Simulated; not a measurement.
Crystal: Li3Sb.

```
Sb Li
1.0
     0.00000    3.27246    3.27246
     3.27246    0.00000    3.27246
     3.27246    3.27246    0.00000
Sb Li
1 3
Direct
  0.00000 0.00000 0.00000
  0.25000 0.25000 0.25000
  0.75000 0.75000 0.75000
  0.50000 0.50000 0.50000
```

The cell comes from a database or a generator and needn't be the stable form of this composition.

Base run:

- Program: an electronic-structure code
- Functional: PBEsol
- Potentials or basis: all-electron LAPW, scalar-relativistic
- Cutoff: 138 eV
- Density cutoff: 552 eV
- Basis error allowed: 0.002 eV/atom
- k mesh: 7 × 7 × 7
- Occupations: fermi-dirac, width 0.05 eV
- Spin: no spin polarisation

Its results: band gap on the k mesh 0.80 eV, indirect (least direct gap 2.27 eV); pressure -0.8 GPa.

Task: The run is repeated on the same cell with these changes: functional from PBEsol to r2SCAN. What comes out?

Result: Band gap on the k mesh 1.20 eV, indirect (least direct gap 3.01 eV); pressure 0.0 GPa.

r2SCAN gives the wider gap, since meta-GGAs in the generalised Kohn-Sham scheme recover part of the derivative discontinuity.

Caveats: spin-orbit coupling is left out, which moves the levels of the heavy elements; the mesh misses the band edges, which the band path finds closer together.

Not every run made on this cell is shown here.

Wall-clock times with 4 atoms in the input: PBEsol band structure, 4.4 s; r2SCAN band structure, 4.9 s. They ran on 2 threads of Arm Neoverse V1. The times give a sense of scale, and aren't a controlled comparison. The hosts were shared, so the times are rough. The program was a development build.
